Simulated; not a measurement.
## How far is PAW off for YAu?

```
Y Au
1.0
     3.55078    0.00000    0.00000
     0.00000    3.55078    0.00000
     0.00000    0.00000    3.58665
Y Au
1 1
Cartesian
  1.7754 1.7754 1.7933
  0.0000 0.0000 0.0000
```

Atoms are numbered in the order listed.

Structure from Materials Project entry mp-11261 (possibly hypothetical), not relaxed further. The listed cell was then made from it by scaling, straining or moving an atom.

No spin–orbit coupling, which matters for the heavy atoms here.

Methods: DFT, PBE, PAW with the program's default frozen-core files, scalar-relativistic; DFT, PBE, all-electron PAW with datasets made for the crystal, scalar-relativistic; DFT, PBE, all-electron LAPW, scalar-relativistic.

For PAW: a Γ-centred 10×10×10 k mesh, Fermi–Dirac smearing of 0.03 eV, cutoff 420 eV, no spin polarisation. The crystal-made all-electron datasets (AE datasets) take a cutoff of 260 eV at this cell. LAPW targets a basis error of 0.25 meV/atom. The runs share mesh, smearing and spin set-up. Plane-wave (PAW) pressures include the program's estimate of the Pulay term.

Stress and pressure are positive in compression.

The change that made this cell: x and y strained by -1 %, z held.

No spin–orbit coupling: at heavy atoms the gradients can be off by tens of per cent for that reason.

In a metal, gradients converge slowly with the k mesh: the values move by tens of per cent from one mesh to another, at times in sign, so only the comparison on one mesh counts.

```tsv
quantity	PAW	AE datasets	LAPW
pressure (GPa)	3.51	3.50	3.50
stress xx (GPa)	3.79	3.79	3.79
stress zz (GPa)	2.93	2.93	2.92
field gradient Vzz at Au2 (10²¹ V/m²)	0.57	0.57	–
```

PAW's pressure differs from the LAPW value by about 0.01 GPa or less. Datasets made for the crystal and LAPW share parts of one code, so their agreement isn't an independent check.

Run times: 3 timed runs behind this (inputs of 2 atoms) took 3.6 to 24 s of wall time each, on one thread (processor not recorded). Launch command: `dft run input.yaml --threads 1 --pin off --max-ram 2048MiB --backend cpu --events-out ev --progress --plain --runs-dir out`. The program was a development build.
